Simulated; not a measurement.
The cell is the one relaxed in the Materials Project (mp-11452), not relaxed further here; entries there can be hypothetical. The listed cell was then made from it by scaling, straining or moving an atom.

An input for HfOs: DFT, PBE, PAW with the program's default frozen-core files, scalar-relativistic.

Command: `dft run input.yaml --threads 1 --pin off --max-ram 2048MiB --backend cpu --events-out ev --progress --plain --runs-dir out` The run took about 4.5 s on 1 thread of a shared machine.

```yaml
crystal:
  lattice:
    - [3.2216966093, 0.0, 0.0]
    - [0.0, 3.2216966093, 0.0]
    - [0.0, 0.0, 3.2216966093]
  atoms:
    - { symbol: Hf, position: [0.0, 0.0, 0.0] }
    - { symbol: Os, position: [0.5, 0.5, 0.5] }
kpoints:
  mp_grid: { grid: [10, 10, 10] }
scf:
  occupations: { method: fermi_dirac, width: 0.08 }
hamiltonian:
  xc: pbe
  pseudopotentials: { kind: paw }
output:
  forces: true
  stress: true
  eigenvalues: true
  efg: { contact_densities: true }
```

Set-up and iterations as logged by the program (the results part is left out, to be predicted):

```
Engine: dft
Pseudopotentials: kind: paw
Pseudopotential: Hf, paw, valence charge 26, recommended cutoff 420 eV (normal)
Pseudopotential: Os, paw, valence charge 16, recommended cutoff 420 eV (normal)
Functional definition: PBE
  parameter kappa = 0.804
  parameter beta = 0.06672455060314922
  exchange = pbe_x(kappa = kappa, mu = beta*pi^2/3)
  correlation = pbe_c(beta = beta)
Crystal: 2 atoms, lattice volume = 33.439 Å³
Basis set: ecut = 420 eV, 619 PW (Γ), exchange–correlation on 48×48×48 points (8 copies of the dense FFT grid, shifted against one another)
Bands: 26, of which v1, the nominal top of the filled ones, is band 21 counted from 1 (20 counted from 0)
Symmetry: 48 space group operations
Space group: Pm-3m (ITA 221), of the structure as read, at distance tolerance 3.2e-5 Å
k-points: 56 of 1000
Non-local potential: Hf, projectors of the file, l = 0: 3, l = 1: 2, l = 2: 2, l = 3: 3
Non-local potential: Os, projectors of the file, l = 0: 3, l = 1: 2, l = 2: 2, l = 3: 1
PAW form: soft (Blöchl's): semilocal exchange-correlation on the pseudo side does not see the compensation charge
PAW one-centre angular grid: Hf, 590 points (default); XC on 64 Gauss nodes
PAW one-centre angular grid: Os, 590 points (default); XC on 64 Gauss nodes
Initial density: superposition of atomic densities (neutral atoms: chi_scale 0, normalization atom), corrected by the library's trained network
Initial wavefunctions: pseudopotential atomic-orbital guess
Functional: x = pbe(κ = 0.804, μ = 0.2195149727645171), c = pbe(β = 0.06672455060314922)
SCF iter   1: F=—  HF=-27107.202739 eV  |F-HF|=—  |Δ(HF+E_count)|=         —  Δρ=6.56e-3  dr2=3.00e-2  ethr=1.77e-3  ⟨swp⟩=4.8  Hψ=5212  notcnv=0
SCF iter   2: F=—  HF=-27107.199965 eV  |F-HF|=—  |Δ(HF+E_count)|=   2.77e-3  Δρ=3.91e-3  dr2=1.10e-2  ethr=7.14e-5  ⟨swp⟩=1.0  Hψ=1904  notcnv=0
SCF iter   3: F=—  HF=-27107.198584 eV  |F-HF|=—  |Δ(HF+E_count)|=   1.38e-3  Δρ=9.47e-4  dr2=4.85e-4  ethr=2.61e-5  ⟨swp⟩=2.0  Hψ=2008  notcnv=0  defer=3
SCF iter   4: F=—  HF=-27107.198051 eV  |F-HF|=—  |Δ(HF+E_count)|=   5.33e-4  Δρ=5.48e-4  dr2=9.12e-5  ethr=1.16e-6  ⟨swp⟩=2.1  Hψ=2557  notcnv=0  defer=3
SCF iter   5: F=—  HF=-27107.198012 eV  |F-HF|=—  |Δ(HF+E_count)|=   3.87e-5  Δρ=1.41e-4  dr2=3.35e-6  ethr=2.17e-7  ⟨swp⟩=2.0  Hψ=2574  notcnv=0  defer=3
SCF iter   6: F=-27107.198009 eV  HF=-27107.198009 eV  |F-HF|=9.36e-9  |Δ(HF+E_count)|=   2.86e-6  Δρ=1.73e-5  dr2=5.95e-8  ethr=2.38e-10  ⟨swp⟩=4.0  Hψ=7058  notcnv=0
```

(1) What pressure will this run report?

Answers

(1) 8.27 GPa (positive in compression).
